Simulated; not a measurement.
## TePb (Fm-3m): r²SCAN against PBEsol

```
Te Pb
1.0
     0.00000    3.26785    3.26785
     3.26785    0.00000    3.26785
     3.26785    3.26785    0.00000
Te Pb
1 1
Direct
  0.50000 0.50000 0.50000
  0.00000 0.00000 0.00000
```

This cell (34.90 Å³ an atom) was relaxed by PAW under r²SCAN, and each functional gets its own cell relaxed so. Quantity: elastic moduli (Hill averages, relaxed ions; θ_D from sound speeds over directions).

Runs: (1) r²SCAN, all-electron LAPW, scalar-relativistic; k mesh 8×8×8, strains of ±0.003, fixed occupations, basis error target 1 meV/atom. (2) PBEsol, all-electron LAPW, scalar-relativistic; k mesh 6×6×6, strains of ±0.008, fixed occupations, basis error target 1 meV/atom.

Under r²SCAN: B = 42.1 GPa, G = 26.2 GPa, C11 = 114 GPa, C44 = 15.4 GPa, ν = 0.242, θ_D = 175 K.

Q: Which way does PBEsol move the volume, and by how much?

A: a = 6.443 Å, 33.43 Å³ an atom: 4.2 % smaller.

Q: What does PBEsol give for these quantities?

A: 

```json
{"quantity": "B", "r²SCAN": "42.1 GPa", "PBEsol": "45.3 GPa", "change": "+8 %"}
{"quantity": "G", "r²SCAN": "26.2 GPa", "PBEsol": "27.1 GPa", "change": "+3 %"}
{"quantity": "C11", "r²SCAN": "114 GPa", "PBEsol": "126 GPa", "change": "+10 %"}
{"quantity": "C44", "r²SCAN": "15.4 GPa", "PBEsol": "14.8 GPa", "change": "-4 %"}
{"quantity": "ν", "r²SCAN": "0.242", "PBEsol": "0.251", "change": "+3 %"}
{"quantity": "θ_D", "r²SCAN": "175 K", "PBEsol": "175 K", "change": "under 1 %"}
```

Keep in mind: no spin-orbit coupling on heavy atoms.

Wall times with 2 atoms in the input: PBEsol elastic-constant run, 56 s on one thread of Arm Neoverse V2; r2SCAN elastic-constant run, 3.4 min on one thread of Intel Xeon Platinum 8488C (Sapphire Rapids). Launch command: `dft run input.yaml --threads 1 --pin off --max-ram 2560MiB --backend cpu --events-out ev --progress --plain --runs-dir out`. This isn't a like-for-like benchmark. The hosts were shared, and the program was a development build.
